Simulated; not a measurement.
## Hf: the effect of target pressure

Hf:

```
Hf
1.0
     3.19670    0.00000    0.00000
    -1.59835    2.76842    0.00000
     0.00000    0.00000    5.05780
Hf
2
Direct
  0.66667 0.33333 0.75000
  0.33333 0.66667 0.25000
```

Alike in all runs:

* Program: an electronic-structure code
* Task: relaxation of cell and atoms
* Functional: PBEsol
* Potentials or basis: built-in PAW
* Cutoff: 420 eV (not typed: the program's choice for these potentials)
* k mesh: 10 × 10 × 5
* Occupations: fermi-dirac, width 0.05 eV
* Spin: no spin polarisation

Each run relaxes the cell or the atoms first.

Question: One run gave: relaxed volume 21.20 Å³/atom. Which target pressure did it use?
A. 0 GPa
B. 2 GPa
C. 20 GPa
D. 10 GPa
E. 5 GPa

Answer: B.

```tsv
target pressure	relaxed volume (Å³/atom)
0 GPa	21.57
2 GPa	21.20
5 GPa	20.70
10 GPa	19.97
20 GPa	18.78
30 GPa	17.83
```

Caveats: the plane-wave basis is chosen anew once the cell has moved, so the energies of steps on either side of that aren't comparable; the PAW data sets come from PBE, with cores solved anew for the run's functional, which leaves a small shift of forces and pressure; the volume moved by over 15 % (some runs).

Timing: 6 timed runs behind this (PBEsol cell relaxation; inputs of 2 atoms) took 18 to 24 s of wall time each (median 19 s), on 2 threads of Intel Xeon at 2.5 GHz (Skylake/Cascade Lake). The hosts were shared with other jobs. The program was a development build.
